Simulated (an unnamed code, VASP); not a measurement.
One calculation of Zn2S, two programs

```
Zn S
1.0
     0.00000    2.65468    2.65468
     2.65468    0.00000    2.65468
     2.65468    2.65468    0.00000
Zn S
2 1
Direct
  0.75000 0.75000 0.75000
  0.25000 0.25000 0.25000
  0.00000 0.00000 0.00000
```

Alike in both runs: task single point; functional PBEsol; k mesh 14 × 14 × 14; occupations gaussian, width 0.1 eV; no spin polarisation.

```csv
,VASP,unnamed code
version,VASP 6.6.1,unnamed code
potentials or method,"VASP PAW PBE potentials, release 64 (Zn, S)","scalar-relativistic, plane waves, PAW"
plane-wave cutoff (eV),520,420
valence electrons in the cell,30,30
```

VASP gave:

| Item | Value |
| --- | --- |
| gap on the k mesh at the Fermi level (eV) | none |
| pressure (GPa) | 53.4 |

Problem. Estimate the unnamed code's values.

Solution. gap on the k mesh at the Fermi level (eV): none; pressure (GPa): 52.3.

A gap of «none» marks a metal or a gap that the smearing closes.

Caveats: so large a pressure means that the cell lies far from this level's equilibrium, or that cutoff or potentials fall short (VASP); the potentials were made for another functional, which shifts forces and pressure (VASP).
